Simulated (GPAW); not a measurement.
The system is SiO2.

```
CELL_PARAMETERS angstrom
5.06109 0.00000 0.00000
-2.53054 4.38303 0.00000
0.00000 0.00000 5.54050
ATOMIC_POSITIONS crystal
Si 0.50000 0.00000 0.00000
Si 0.50000 0.50000 0.33333
Si 0.00000 0.50000 0.66667
O 0.41726 0.20863 0.16667
O 0.79137 0.20863 0.83333
O 0.20863 0.41726 0.50000
O 0.58274 0.79137 0.16667
O 0.20863 0.79137 0.83333
O 0.79137 0.58274 0.50000
```

The cell comes from a database or a generator and needn't be the stable form of this composition.

- Program: GPAW 26.7.0
- Task: relaxation of cell and atoms
- Functional: PBE
- Dispersion: D3
- Potentials or basis: GPAW PAW data sets (gpaw-data 1.2.1)
- Cutoff: 800 eV
- Basis: pw
- k mesh: 4 × 4 × 3
- Occupations: fermi-dirac, width 0.05 eV
- Spin: no spin polarisation

At the start: pressure 7.1 GPa; volume 13.66 Å³/atom.

Where does the relaxation end?

Over 6 steps the energy falls by 12.5 meV/atom and the volume is 14.09 Å³/atom (+3.2 %); space group P6_222 (No. 180, to 0.05 Å).

The path:
```
step  energy change (eV)  largest force (eV/Å)  pressure (GPa)  volume (Å³)
   1              0.0000                0.4475            7.13       122.90
   2             -0.0305                0.3575            6.13       123.26
   3             -0.0997                0.0778            1.40       125.09
   4             -0.1010                0.0795            1.27       125.20
   5             -0.1124                0.0295           -0.12       126.76
   6             -0.1127                0.0073           -0.06       126.81
```

Final structure:
```cif
data_structure
_symmetry_space_group_name_H-M 'P 1'
_symmetry_Int_Tables_number 1
_cell_length_a 5.1128
_cell_length_b 5.1128
_cell_length_c 5.6016
_cell_angle_alpha 90.000
_cell_angle_beta 90.000
_cell_angle_gamma 120.000
_cell_volume 126.81
loop_
_atom_site_label
_atom_site_type_symbol
_atom_site_fract_x
_atom_site_fract_y
_atom_site_fract_z
_atom_site_occupancy
Si1 Si 0.50000 0.00000 0.00000 1
Si2 Si 0.50000 0.50000 0.33333 1
Si3 Si 0.00000 0.50000 0.66667 1
O1 O 0.41279 0.20640 0.16667 1
O2 O 0.79361 0.20640 0.83333 1
O3 O 0.20638 0.41275 0.50000 1
O4 O 0.58721 0.79360 0.16667 1
O5 O 0.20639 0.79360 0.83333 1
O6 O 0.79362 0.58725 0.50000 1
```

Caveat: the k mesh is coarse; the real-space grid changes only in steps as the cell moves.

Time and hardware: the PBE+D3 cell relaxation behind this (9 atoms in its input) took 6.8 min on one thread of Arm Neoverse V2. The host was shared, so the time is rough.
